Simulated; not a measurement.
# LDA, PBE, PBEsol and r²SCAN on Ra

```yaml
crystal:
  lattice:
    - [-2.57400, 2.57400, 2.57400]
    - [2.57400, -2.57400, 2.57400]
    - [2.57400, 2.57400, -2.57400]
  atoms:
    - { symbol: Ra, position: [0.00000, 0.00000, 0.00000] }
```

The cell is COD entry 1509139, as deposited and not checked against the literature; nothing was relaxed.

Spin–orbit coupling is left out, though it moves levels of the heavy atoms by tenths of an eV or more.

One fixed cell is solved with several functionals by full-potential LAPW, scalar-relativistically. A positive pressure means that the functional wants a larger cell.

Numerical set-up: a Γ-centred 11×11×11 k mesh, Fermi–Dirac smearing of 0.03 eV, basis error target 0.25 meV/atom, no spin polarisation.

**Question.** One of the runs gave P (GPa) = 0.27, lowest level at Γ above −25 eV, from the valence-band top or, without a gap, the Fermi level (eV) = -12.34. Which setting was it?
A. r²SCAN
B. PBE
C. PBEsol
D. LDA

**Answer.** B. The full set:
```csv
setting,P (GPa),"lowest level at Γ above −25 eV, from the valence-band top or, without a gap, the Fermi level (eV)"
PBE,0.27,-12.34
LDA,-0.94,-12.36
PBEsol,-0.44,-12.31
r²SCAN,0.51,-12.91
```

Run times: 4 timed runs behind this took 5.3 to 14 s of wall time each, on one thread (processor not recorded). The program was a development build.
